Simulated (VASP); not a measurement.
Write the native input for VASP 6.6.1 that does the following.

```yaml
Task: single point
Functional: PBE
Dispersion: D3(BJ)
Potentials_or_basis: VASP PAW PBE potentials, release 64 (Hg, O)
Cutoff: 520 eV
k_mesh: 6 × 6 × 2
Occupations: gaussian, width 0.1 eV
Spin: no spin polarisation
Dipole_correction: no
Further_INCAR_settings: ALGO = Normal; EDIFF = 1e-06; NBANDS = 36
```

The structure of HgO lies in POSCAR:

```
HgO
1.0
    3.6149862609      0.0000000000      0.0000000000
   -1.8074931305      3.1306699363      0.0000000000
    0.0000000000      0.0000000000      8.8353676340
Hg O
3 3
Direct
    0.2402723000      0.2402723000      0.5000000000
    0.0000000000      0.7597277000      0.1666666700
    0.7597277000      0.0000000000      0.8333333300
    0.5406064400      0.5406064400      0.0000000000
    0.0000000000      0.4593935600      0.6666666700
    0.4593935600      0.0000000000      0.3333333300
```

The cell comes from a database or a generator and needn't be the stable form of this composition.

One way to write it, as run:

INCAR

```
SYSTEM = HgO
ALGO = Normal
EDIFF = 1E-6
ENCUT = 520
GGA = PE
ISIF = 2
ISMEAR = 0
IVDW = 12
LASPH = .True.
LCHARG = .False.
LREAL = .False.
LWAVE = .False.
NBANDS = 36
NELM = 100
PREC = Accurate
SIGMA = 0.1
```

KPOINTS

```
k-points
0
Gamma
  6 6 2
  0 0 0
```

Potentials or basis: VASP PAW PBE potentials, release 64 (Hg, O).

Launch:

```bash
$ cat potpaw_PBE.64/Hg/POTCAR potpaw_PBE.64/O/POTCAR > POTCAR
$ mpirun -np 1 vasp_std > vasp.out
```

It gave:

```json
{"Pressure": "1.7 GPa", "Largest force": "0.155 eV/Å", "Band gap on the k mesh": "1.26 eV, indirect (least direct gap 1.40 eV)", "Dispersion energy per atom": "-0.249 eV"}
```

Caveat: spin-orbit coupling is left out, which moves the levels of the heavy elements.

Wall time 39 s on 1 thread of Intel(R) Xeon(R) Platinum 8559C (Emerald Rapids), with other jobs on the host, peak memory 0.24 GiB.
